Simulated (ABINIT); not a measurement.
Crystal: YN.

```
Y N
1.0
     0.00000    2.64799    2.64799
     2.64799    0.00000    2.64799
     2.64799    2.64799    0.00000
Y N
1 1
Direct
  0.00000 0.00000 0.00000
  0.25000 0.25000 0.25000
```

The cell comes from a database or a generator and needn't be the stable form of this composition.

Base run:

- Program: ABINIT 10.8.3 (patched build)
- Functional: RPBE
- Potentials or basis: JTH PAW PBE v2.0
- Cutoff: 844 eV
- k mesh: 9 × 9 × 9
- Occupations: fermi-dirac, width 0.05 eV
- Spin: no spin polarisation

Its results: band gap on the k mesh 2.20 eV, indirect (least direct gap 2.41 eV); pressure 1.1 GPa.

Q: The run is repeated on the same cell with these changes: functional from RPBE to revPBE. What comes out?

A: Band gap on the k mesh 2.17 eV, indirect (least direct gap 2.39 eV); pressure 0.5 GPa.

Caveats: the PAW data sets were made with another functional, which shifts forces and pressure a little; an odd mesh through Γ misses points on the zone boundary, where band edges often lie.

Wall times with 2 atoms in the input: revPBE single point, 29 s; RPBE single point, 30 s. They ran on one thread of Arm Neoverse V2. Launch command: `abinit run.abi > log 2>&1`. Each time covers all that its run computed. The hosts were shared, so the times are rough.
